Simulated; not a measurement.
Input, command and steps of a relaxation.

```yaml
crystal:
  lattice:
    - [4.6332671542, 0.0, 0.0]
    - [-2.3166335771, 4.012527058, 0.0]
    - [0.0, 0.0, 7.60243218]
  atoms:
    - { symbol: Cd, position: [0.33333333, 0.66666667, 0.00036456] }
    - { symbol: Cd, position: [0.66666667, 0.33333333, 0.50036456] }
    - { symbol: Te, position: [0.33333333, 0.66666667, 0.37463544] }
    - { symbol: Te, position: [0.66666667, 0.33333333, 0.87463544] }
basis:
  ecutwfc: 420
kpoints:
  mp_grid: { grid: [9, 9, 4] }
hamiltonian:
  xc: pbe
scf:
  occupations: { method: gaussian, width: 0.02 }
output:
  forces: true
  stress: true
  eigenvalues: true
relax:
  adjacent_minimum: "off"
  f_tol: 0.005
  max_steps: 80
  cell: { stress_tol: 0.05 }
```

```bash
dft run input.yaml --threads 1 --pin off --max-ram 2560MiB --backend cpu --events-out ev --progress --plain --runs-dir out
```

These are results of an electronic-structure code, DFT PBE, scalar-relativistic, plane waves, PAW, not measurements.

Of 4 frames 4 are shown, positions in Å and forces in eV/Å; the SCF threshold varies from step to step. Steps run on the plane waves of an earlier cell, with a Pulay correction in the pressure. The basis is chosen afresh for the last frame, the zero of the energies, and at times for earlier ones too; energy and pressure step there, also at an unchanged geometry.

```xyz
4
Lattice="4.6333 0.0000 0.0000 -2.3166 4.0125 0.0000 0.0000 0.0000 7.6024" Properties=species:S:1:pos:R:3:forces:R:3 pbc="T T T" step=1 free_energy_over_end_meV_per_atom=2.75 pressure_GPa=0.97
Cd    0.0000    2.6750    0.0028    0.0000    0.0000   -0.0009
Cd    2.3166    1.3375    3.8040    0.0000    0.0000   -0.0009
Te    0.0000    2.6750    2.8481    0.0000    0.0000    0.0009
Te    2.3166    1.3375    6.6494    0.0000    0.0000    0.0009
4
Lattice="4.6929 0.0000 0.0000 -2.3464 4.0641 0.0000 0.0000 0.0000 7.6998" Properties=species:S:1:pos:R:3:forces:R:3 pbc="T T T" step=2 free_energy_over_end_meV_per_atom=0.86 pressure_GPa=-0.41
Cd    0.0000    2.7094    0.0023    0.0000    0.0000   -0.0026
Cd    2.3464    1.3547    3.8523    0.0000    0.0000   -0.0026
Te    0.0000    2.7094    2.8851    0.0000    0.0000    0.0026
Te    2.3464    1.3547    6.7350    0.0000    0.0000    0.0026
4
Lattice="4.6755 0.0000 0.0000 -2.3378 4.0491 0.0000 0.0000 0.0000 7.6680" Properties=species:S:1:pos:R:3:forces:R:3 pbc="T T T" step=3 free_energy_over_end_meV_per_atom=0.20 pressure_GPa=-0.02
Cd    0.0000    2.6994    0.0019    0.0000    0.0000   -0.0002
Cd    2.3378    1.3497    3.8359    0.0000    0.0000   -0.0002
Te    0.0000    2.6994    2.8736    0.0000    0.0000    0.0002
Te    2.3378    1.3497    6.7076    0.0000    0.0000    0.0002
4
Lattice="4.6755 0.0000 0.0000 -2.3378 4.0491 0.0000 0.0000 0.0000 7.6680" Properties=species:S:1:pos:R:3:forces:R:3 pbc="T T T" step=4 free_energy_over_end_meV_per_atom=0.00 pressure_GPa=-0.02
Cd    0.0000    2.6994    0.0019    0.0000    0.0000   -0.0002
Cd    2.3378    1.3497    3.8359    0.0000    0.0000   -0.0002
Te    0.0000    2.6994    2.8736    0.0000    0.0000    0.0002
Te    2.3378    1.3497    6.7076    0.0000    0.0000    0.0002
```

It took 67 s on 1 thread of AMD EPYC 7R32 (Zen 2) (shared host), peak memory 0.53 GiB.